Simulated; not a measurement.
# Cd₃Au: what symmetry allows forces and stress to be

```
CELL_PARAMETERS angstrom
1.53496 -2.82708 0.00000
1.53496 2.82708 0.00000
0.00000 0.00000 9.96051
ATOMIC_POSITIONS crystal
Cd 0.50000 0.50000 0.75921
Cd 0.00000 0.00000 0.50000
Cd 0.51466 0.51466 0.24078
Au 0.00000 0.00000 0.00000
```

All numbers below come from DFT PBEsol, scalar-relativistic, plane waves, PAW.

Cutoff 420 eV; k points 14×14×4 on the computed 4-atom cell (Γ-centred); Gaussian smearing, width 0.10 eV; no spin polarisation.

This distorted cell has space group Cm, with 2 operations.

Question: Without a calculation: in which directions can each atom feel a force?

Answer: A force must be left unchanged by every operation that keeps its atom in place, so it lies in the space that those operations leave fixed. Atoms that the group maps onto each other feel forces of one size.
```
atom site symmetry operations at the site equivalent to atom allowed force (Cartesian)
 Cd1              m                       2                   1  in the plane normal to (0.00, 1.00, 0.00)
 Cd2              m                       2                   2  in the plane normal to (0.00, 1.00, 0.00)
 Cd3              m                       2                   3  in the plane normal to (0.00, 1.00, 0.00)
 Au4              m                       2                   4  in the plane normal to (0.00, 1.00, 0.00)
```

That leaves 8 independent force components of 12, tied by 2 conditions that the forces sum to zero, so 6 remain. A relaxation in this cell that keeps the symmetry moves the atoms in these directions alone.

Question: And the stress tensor?

Answer: It must be invariant under the point group, which leaves 4 independent components: yz, xy vanish.

Question: Do the computed values obey this?

Answer: Yes. Forces (eV/Å):
```
Cd1  0.002  0.000  0.154
Cd2  0.021  0.000  0.002
Cd3 -0.068  0.000 -0.151
Au4  0.045  0.000 -0.005
```

Stress (GPa, compression positive, xx yy zz yz xz xy): -5.01 -4.42 -5.61 0.00 -0.11 0.00. The program imposes the same operations on density, forces and stress, so this confirms the analysis and is no independent test of the calculation.

Spin–orbit coupling is left out, which can shift energies with elements as heavy as these.

Timing: the PBEsol single point behind this (4 atoms in its input) took 2.5 min of wall time on one thread (processor not recorded). The command was `dft run input.yaml --threads 1 --pin off --max-ram 1331MiB --backend cpu --events-out ev --progress --plain --runs-dir out`. The program was a development build.
